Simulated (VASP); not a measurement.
# Ta₂N: 2 changes to a working input (vacuum levels of a slab or layer)

Ta₂N, slab, 6 atoms in the cell. PBE; PAW potentials Ta_pv, N (PBE set).

This input works:

INCAR:
```
SYSTEM = Ta2N
ALGO     = Normal         ! electronic algorithm
AMIN     = 0.01         
DIPOL    = 0.5 0.5 0.5  
EDIFF    = 1E-6           ! SCF threshold, eV
ENCUT    = 525            ! plane-wave cutoff, eV
GGA      = PE             ! functional
IDIPOL   = 3            
ISMEAR   = 0              ! smearing method
KPAR     = 4            
LASPH    = .True.         ! aspherical terms in the spheres
LCHARG   = .False.        ! write CHGCAR
LDIPOL   = .True.       
LREAL    = .False.        ! projectors in reciprocal space
LVACPOTAV= .True.       
LVHAR    = .True.       
LWAVE    = .False.        ! write WAVECAR
NELM     = 150            ! most SCF steps
PREC     = Accurate       ! precision mode
SIGMA    = 0.1            ! smearing width, eV
```

KPOINTS:
```
Automatic mesh
0
Gamma
  8 8 1
  0 0 0
```

POSCAR:
```
Ta2N
1.0
    3.0958353772      0.0000000000      0.0000000000
   -1.5479176886      2.6810720825      0.0000000000
    0.0000000000      0.0000000000     23.5488892202
Ta N
4 2
Direct
    0.3333333300      0.6666666700      0.3184863596
    0.6666666700      0.3333333300      0.4200542708
    0.3333333300      0.6666666700      0.5266485764
    0.6666666700      0.3333333300      0.6282164876
    0.0000000000      0.0000000000      0.4733514236
    0.0000000000      0.0000000000      0.6815136404
```

Commands:
```
cat potpaw_PBE.64/Ta_pv/POTCAR potpaw_PBE.64/N/POTCAR > POTCAR
mpirun -np 4 vasp_std > vasp.out
```

Change A:

```
- DIPOL = 0.5 0.5 0.5
+ DIPOL = 0.5 0.5 0.0
```

Change B:

Vacuum (Å): 15 becomes 3.

```
(POSCAR)
-    0.0000000000      0.0000000000     23.5488892202
+    0.0000000000      0.0000000000     11.5488892202
-    0.3333333300      0.6666666700      0.3184863596
-    0.6666666700      0.3333333300      0.4200542708
-    0.3333333300      0.6666666700      0.5266485764
-    0.6666666700      0.3333333300      0.6282164876
-    0.0000000000      0.0000000000      0.4733514236
-    0.0000000000      0.0000000000      0.6815136404
+    0.3333333300      0.6666666700      0.1298826209
+    0.6666666700      0.3333333300      0.3369857841
+    0.3333333300      0.6666666700      0.5543380719
+    0.6666666700      0.3333333300      0.7614412351
+    0.0000000000      0.0000000000      0.4456619281
+    0.0000000000      0.0000000000      0.8701173791
```

How does each of the changed runs end?

## Answer

- A: The electronic loop stops at its limit of 150 steps (NELM) without converging; the working input needs 32. Centre for the dipole put into the vacuum's far side.
- B: The run ends normally, but its results are wrong: face levels off by up to 6.085 eV; forces off by up to 2.684 eV/Å; energy higher by 134.6 meV/atom. Vacuum far too thin for the dipole correction.

DIPOL names the slab's centre. The potential step of the correction lies half a cell from there, and here it cuts through the slab.

The working inputs serve as the yardstick here. Their own meshes and cutoffs needn't be converged.

Cost: 4 timed runs behind this (1 unconverged or failed) lasted 50 s to 48 min of wall time each, on 4 MPI ranks of Intel Xeon Platinum 8259CL (Skylake/Cascade Lake). Of these: PBE relaxation, 48 min. The hosts were shared with other jobs, which can slow a run.
